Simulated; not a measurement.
A run of the program is set up as follows.

File input.yaml:

```yaml
crystal:
  lattice:
    - [3.377, 0.0, 0.0]
    - [-1.6885, 2.9245677886, 0.0]
    - [0.0, 0.0, 5.817]
  atoms:
    - { symbol: Al, position: [0.6666666667, 0.3333333333, 0.6227] }
    - { symbol: Al, position: [0.3333333333, 0.6666666667, 0.3773] }
    - { symbol: Mg, position: [0.0, 0.0, 0.0] }
    - { symbol: C, position: [0.6666666667, 0.3333333333, 0.2654] }
    - { symbol: C, position: [0.3333333333, 0.6666666667, 0.7346] }
hamiltonian:
  xc: r2scan
  pseudopotentials: { kind: paw }
kpoints:
  mp_grid: { grid: [9, 9, 5] }
scf:
  occupations: { method: fermi_dirac, width: 0.05 }
output:
  forces: true
  stress: true
  eigenvalues: true
relax:
  f_tol: 0.01
  max_steps: 40
  cell: { stress_tol: 0.05, p_target: 5.0 }
```

Potentials or basis: built-in PAW.

Launch:

```bash
$ dft run input.yaml --threads 2 --pin off --max-ram 5632MiB --backend cpu --events-out ev --progress --plain --runs-dir out
```

(1) What does it give for the band gap on the k mesh?

(2) Predict the space group after relaxing (to 0.05 Å).

Answers

(1) 2.24 eV, indirect (least direct gap 3.54 eV).

(2) P-3m1 (No. 164).

Caveat: odd divisions of the mesh miss points on the zone boundary, where band edges often lie, so the gap on the mesh can be too wide; the plane-wave basis is chosen anew once the cell has moved, so the energies of steps on either side of that aren't comparable.

Run time: the r2SCAN cell relaxation behind this (5 atoms in its input) took 28 s of wall time on 2 threads of Arm Neoverse V1, with a peak memory of 0.49 GiB. The host was shared with other jobs. The program was a development build.
